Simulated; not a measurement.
**Tl2WO4 — ¹⁷O NMR of the central transition**

Cell: a computed structure from the Materials Project (it need not be an observed phase).

Space group P-3m1 (No. 164); a = 6.2254, c = 8.3386 Å, γ = 120.00°.

| site | Wyckoff | site symmetry | x | y | z |
| --- | --- | --- | --- | --- | --- |
| Tl1 | 2d | 3m. | 0.3333 | 0.6667 | 0.8207 |
| Tl3 | 1b | -3m. | 0.0000 | 0.0000 | 0.5000 |
| Tl4 | 1a | -3m. | 0.0000 | 0.0000 | 0.0000 |
| W | 2d | 3m. | 0.3333 | 0.6667 | 0.3170 |
| O7 | 6i | .m. | 0.8223 | 0.1777 | 0.7575 |
| O13 | 2d | 3m. | 0.6667 | 0.3333 | 0.4676 |

One atom of each set is listed.

Level of theory: DFT, r2SCAN, plane waves and PAW, scalar-relativistic, 500 eV cutoff, Γ-centred 4×4×3 k-points, Fermi–Dirac smearing 0.02 eV.

¹⁷O has I = 5/2 and Q = -25.58 mb (Pyykkö 2018); at 21.1 T its Larmor frequency is ν₀ = 121.8 MHz. Only the quadrupole interaction is simulated: positions count from each site's isotropic chemical shift, and J coupling is left out, as are shift anisotropy and dipolar coupling, which fast spinning averages.

Question: What does the ¹⁷O spectrum (fast magic-angle spinning) show for each site?

Answer: 

```json
{"site": "O7", "first shell": "1 W at 1.79 Å; also 4 Tl at 2.79–3.16 Å", "C_Q (MHz)": "-0.492", "η": "0.75", "P_Q (MHz)": "0.537", "δ_QIS (ppm)": "-0.116", "breadth (kHz)": "0.0324"}
{"site": "O13", "first shell": "1 W at 1.80 Å; also 1 Tl at 2.40 Å", "C_Q (MHz)": "-1.77", "η": "0.00", "P_Q (MHz)": "1.77", "δ_QIS (ppm)": "-1.26", "breadth (kHz)": "0.329"}
```

δ_QIS = −(ν_Q²/30ν₀²)[I(I+1) − 3/4](1 + η²/3) × 10⁶ ppm with ν_Q = 3|C_Q|/[2I(2I−1)]; it falls as 1/B₀² in ppm, and the breadth as 1/B₀ in kHz.

An axis of threefold or higher order runs through O13, so V_zz lies along it and η is zero.

The largest force is 0.5 eV/Å, so the atoms aren't at the calculated equilibrium and relaxing them would move these values. Without spin–orbit coupling the gradients at and beside W can be off by some per cent, at some sites by more.

The run took 20 s of wall time (20 s of CPU time) and 1.3 GiB at its peak, on 1 thread of AMD EPYC 9R14 (Zen 4) (x86_64; 16 cores open to the job, memory cap 2.5 GiB, no GPU), a shared host with a load of 0.3 a core.
